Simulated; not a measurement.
Runs of the program on Rh. It takes space group P6_3/mmc (No. 194, hexagonal). Conventional cell: a = 2.731 Å, b = 2.731 Å, c = 4.428 Å, α = 90.00°, β = 90.00°, γ = 120.00°. Rh (site symmetry -6m2) has 12 Rh at 2.72 to 2.73 Å as nearest neighbours. This isn't the form of Rh at room conditions, which is fcc.

```csv
task,level,cutoff (eV),pressure (GPa),V0 of scaled cells (Å³/atom),B0 (GPa)
band structure,LDA,270,-19.4,-,-
equation of state,PBEsol,-,-,13.56,293
band structure,PBE,270,(a),-,-
band structure,PBEsol,270,(b),-,-
equation of state,r2SCAN,-,-,13.77,279
```

Alike in all rows: potentials or basis all-electron LAPW, scalar-relativistic; no spin polarisation; cell as given; k mesh 11 × 11 × 6; smearing fermi-dirac 0.05 eV; basis error allowed 0.001 eV/atom.

Problem. Estimate the missing entries.

Solution. (a) -3.5; (b) -13.7.

Caveats: the cell was scaled at fixed shape and fractional positions, which overstates the stiffness of a crystal with free parameters, most of all of layers and chains (some runs).

Time and hardware: 5 timed runs behind this (inputs of 2 atoms) took 26 s to 3.2 min of wall time each (median 37 s), on one thread of Intel Xeon at 2.7 GHz. Of these: PBE band structure, 26 s; r2SCAN equation of state, 3.2 min. This isn't a like-for-like benchmark. The hosts were shared with other jobs. The program was a development build.
